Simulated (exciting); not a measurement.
Runs of exciting sodium on AlAs. Symmetry: F-43m, No. 216, cubic system. The conventional cell has a = 5.661 Å, b = 5.661 Å, c = 5.661 Å, α = 90.00°, β = 90.00°, γ = 90.00°. As (site symmetry -43m) is surrounded by 4 Al at 2.45 Å. Around Al (site symmetry -43m) lie 4 As at 2.45 Å. 

```csv
task,level,potentials or basis,spin,k mesh,smearing,lmaxapw (and lmaxmat),nempty,valence relativity,outputlevel,epsengy,rgkmax,other keys,mesh quality,gap on the mesh (eV)
single point,PBE,"all-electron LAPW+lo, shipped species files, valence relativity iora*",off,5 × 5 × 5,gaussian 0.027 eV,10,10,iora*,normal,1e-05 Ha,8,-,not flagged,1.66
density of states,PBE,"all-electron LAPW+lo, shipped species files, valence relativity iora*","SOC, no magnetisation",4 × 4 × 4,fermi-dirac 0.01 eV,10,20,iora*,high,1e-07 Ha,8,epsengy = 1e-07; findlinentype = Wigner_Seitz,coarse,1.33
density of states,LDA+D2,"all-electron LAPW+lo, shipped species files, valence relativity iora*","SOC, no magnetisation",4 × 4 × 4,fermi-dirac 0.01 eV,10,20,iora*,normal,1e-05 Ha,8,-,coarse,1.22
single point,PBE,"all-electron LAPW+lo, shipped species files, valence relativity iora*",off,8 × 8 × 8,fermi-dirac 0.05 eV,10,10,iora*,-,1e-05 Ha,9,-,not flagged,1.45
phonons,PBEsol,"all-electron LAPW+lo, shipped species files, valence relativity zora",off,6 × 6 × 6,gaussian 0.005 eV,8,10,zora,-,1e-05 Ha,7.5,-,not flagged,1.33
real-space fields,PW86PBE,"all-electron LAPW+lo, shipped species files, valence relativity iora*",off,8 × 8 × 8,gaussian 0.136 eV,10,10,iora*,normal,1e-05 Ha,8,mixer = msec; cfdamp = 0.1,not flagged,(a)
```

Alike in all rows: cell as given.

Task: Estimate the missing entries.

Result: (a) 1.56.

Caveats: some runs use coarse meshes; the tetrahedron DOS on this energy grid can lose part of the weight of narrow d or f bands (some runs); rgkmax is low for these elements, so energy differences scatter by about 1 meV per atom (some runs); an odd mesh through Γ misses points on the zone boundary, where band edges often lie (some runs); the dispersion energy is computed afterwards and isn't part of the total energy (some runs); imaginary frequencies would show as zero here, so a zero away from Γ can hide an instability (some runs); at Γ the modes are those without the macroscopic field, so the longitudinal optical ones aren't split off (some runs).

A k mesh can miss the band edges, and rows without SOC leave out spin-orbit coupling on As.

Time and hardware: 6 timed runs behind this took 29 s to 6 min of wall time each (median 2.3 min), on 1 to 2 threads of various Arm Neoverse and Intel Xeon processors. Among them: PBE single point (2 runs, 2 atoms), 29 s to 2.9 min each on 1 to 2 threads; PBEsol phonon run, 6 min on 2 threads. Launch command of the longest: `OMP_NUM_THREADS=2 exciting_smp`. This isn't a like-for-like benchmark. The hosts were shared, so the times are rough.
